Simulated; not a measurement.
Runs of the program on GdSe. The structure is cubic, space group Fm-3m (No. 225). The conventional cell has a = 5.771 Å, b = 5.771 Å, c = 5.771 Å, α = 90.00°, β = 90.00°, γ = 90.00°. Gd (site symmetry m-3m) has 6 Se at 2.89 Å as nearest neighbours. Se (site symmetry m-3m) has 6 Gd at 2.89 Å as nearest neighbours.

```csv
task,level,U,cutoff (eV),smearing,driver,hubbard projectors,double counting,other keys,gap on the mesh (eV),pressure (GPa),moment (μB)
single point,revPBE+D3(BJ)+ATM+U,Gd f U = 5 eV,500,fermi-dirac 0.05 eV,calculator,atomic,fll (the default),basis.ecutwfc = 500 eV,-,-0.9,7.26
electric field gradients,exchange-only PBE,-,420,fermi-dirac 0.1 eV,-,-,-,-,none,15.4,6.91
single point,revPBE+U,Gd f U = 5 eV,420,fermi-dirac 0.05 eV,calculator,ortho-atomic,fll (the default),-,-,4.8,(a)
single point,PBEsol+U,Gd f U = 7 eV,420,methfessel-paxton 0.1 eV,chain,ortho-atomic,fll (the default),-,none,-0.5,7.26
electric field gradients,exchange-only PBE,-,420,fermi-dirac 0.1 eV,chain,-,-,-,none,15.4,6.91
```

Alike in all rows: potentials or basis built-in PAW; spin collinear, ferromagnetic start; cell as given; k mesh 8 × 8 × 8.

**Question.** Estimate the missing entries.

**Answer.** (a) 7.25.

Caveats: spin-orbit coupling is left out, which moves the levels of the heavy elements; a cell with one magnetic atom can't hold antiferromagnetic order, which such compounds often take; the potentials were made for another functional, which shifts forces and pressure (some runs); the magnetic or orbital state may not be the lowest (some runs); so large a pressure means that the cell lies far from this level's equilibrium, or that cutoff or potentials fall short (some runs); without U or exact exchange the f levels are misplaced, which can close gaps and shift moments and volumes (some runs); the PAW data sets come from PBE, with cores solved anew for the run's functional, which leaves a small shift of forces and pressure (some runs).

A k mesh can miss the band edges, and the runs leave out spin-orbit coupling on Gd, Se.

A gap of «none» marks a metal or a gap under the smearing width.

Timing: 5 timed runs behind this (inputs of 2 atoms) took 5.9 to 8.4 s of wall time each (median 7.2 s), on 2 threads of Arm Neoverse V1. For example: revPBE+U single point, 5.9 s; PBEsol+U single point, 8.4 s. This isn't a like-for-like benchmark. The hosts were shared, and the program was a development build.
